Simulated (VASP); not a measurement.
Crystal: KCdF3.

```
K Cd F
1.0
     4.38209    0.00000    0.00000
     0.00000    4.38209    0.00000
     0.00000    0.00000    4.38209
K Cd F
1 1 3
Direct
  0.00000 0.00000 0.00000
  0.50000 0.50000 0.50000
  0.00000 0.50000 0.50000
  0.50000 0.00000 0.50000
  0.50000 0.50000 0.00000
```

The cell comes from a database or a generator and needn't be the stable form of this composition.

Program: VASP 6.6.1. Alike in all runs: task single point; no spin polarisation; cell as given; k mesh 4 × 4 × 4; cutoff (eV) 520; smearing gaussian 0.01 eV.

Problem. Order these runs on this cell by their band gap on the k mesh, lowest first.
A. level LDA; potentials or basis VASP PAW LDA potentials, release 64 (K_sv, Cd, F)
B. level RPBE; potentials or basis VASP PAW PBE potentials, release 64 (K_sv, Cd, F)
C. level BLYP; potentials or basis VASP PAW PBE potentials, release 64 (K_sv, Cd, F)

Solution. A (2.80 eV), C (3.13 eV), B (3.31 eV).

A k mesh can miss the band edges.

Wall-clock times with 5 atoms in the input: LDA single point, 28 s; RPBE single point, 51 s; BLYP single point, 58 s. They ran on one MPI rank of Intel Xeon Platinum 8488C (Sapphire Rapids). Launch command: `mpirun -np 1 vasp_std > vasp.out`. This isn't a like-for-like benchmark. The hosts were shared with other jobs.
